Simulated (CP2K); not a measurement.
The system is NaTiO2.

```xyz
4
Lattice="5.6724 0.0000 0.0000 4.8721 2.9050 0.0000 4.8721 1.3422 2.5763" Properties=species:S:1:pos:R:3 pbc="T T T"
Ti    7.7083    2.1236    1.2881
Na    0.0000    0.0000    0.0000
O     3.6413    1.0032    0.6085
O    11.7752    3.2440    1.9678
```

The cell comes from a database or a generator and needn't be the stable form of this composition.

Base run:

* Program: CP2K 2026.2
* Functional: TASK
* Potentials or basis: POTENTIAL_UZH Ti GTH-SCAN-q12, Na GTH-SCAN-q9, O GTH-SCAN-q6; TZVP-MOLOPT-SCAN-GTH basis
* Density cutoff: 19048 eV
* k mesh: 10 × 10 × 10
* Occupations: fermi-dirac, width 0.05 eV
* Spin: no spin polarisation

Its results: band gap on the k mesh none (metal or under the smearing width); pressure 12.5 GPa; largest force 0.217 eV/Å.

**Question.** The run is repeated on the same cell with these changes: functional from TASK to r2SCAN. What comes out?

**Answer.** Band gap on the k mesh none (metal or under the smearing width); pressure -1.3 GPa; largest force 0.103 eV/Å.

Caveats: the basis of atomic orbitals isn't converged, which shifts pressures, moduli and gaps; an odd number of electrons without spin polarisation forces a metal; a magnetic or distorted state may lie lower; semilocal functionals often make such compounds metallic where correlation or magnetic order opens a gap, which also shifts bond lengths; the potentials were made for another functional, which shifts forces and pressure (some runs).

Wall time of the runs with 4 atoms in the input: r2SCAN band structure, 4.1 min; TASK band structure, 4.9 min. They ran on 3 MPI ranks of Arm Neoverse V2. Launch command: `OMP_NUM_THREADS=1 mpirun -n 3 cp2k.psmp -i natio2_bands.inp -o natio2_bands.out`. Each time covers all that its run computed. The hosts were shared with other jobs, which can slow a run.
